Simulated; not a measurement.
## CsPbCl3: the effect of functional

Crystal: CsPbCl3.

```
CELL_PARAMETERS angstrom
5.60500 0.00000 0.00000
0.00000 5.60500 0.00000
0.00000 0.00000 5.60500
ATOMIC_POSITIONS crystal
Pb 0.50000 0.50000 0.50000
Cs 0.00000 0.00000 0.00000
Cl 0.50000 0.00000 0.50000
Cl 0.00000 0.50000 0.50000
Cl 0.50000 0.50000 0.00000
```

Alike in all runs:

```yaml
Program: an electronic-structure code
Task: band structure
Potentials_or_basis: all-electron LAPW, scalar-relativistic
Cutoff: 193 eV (chosen from the basis error)
Basis_error_allowed: 0.002 eV/atom
k_mesh: 5 × 5 × 5
Occupations: fermi-dirac, width 0.05 eV
Spin: no spin polarisation
```

```tsv
functional	pressure (GPa)
PBEsol	0.1
LDA	?
r2SCAN	0.9
```

**Question.** What does the run with functional LDA give?

**Answer.** Pressure -1.2 GPa.

Runs at the PBE level aren't shown here.

Cost: 3 timed runs behind this (inputs of 5 atoms) needed 9 to 11 s of wall time each, on 4 threads of Arm Neoverse V2. The hosts were shared, and the program was a development build.
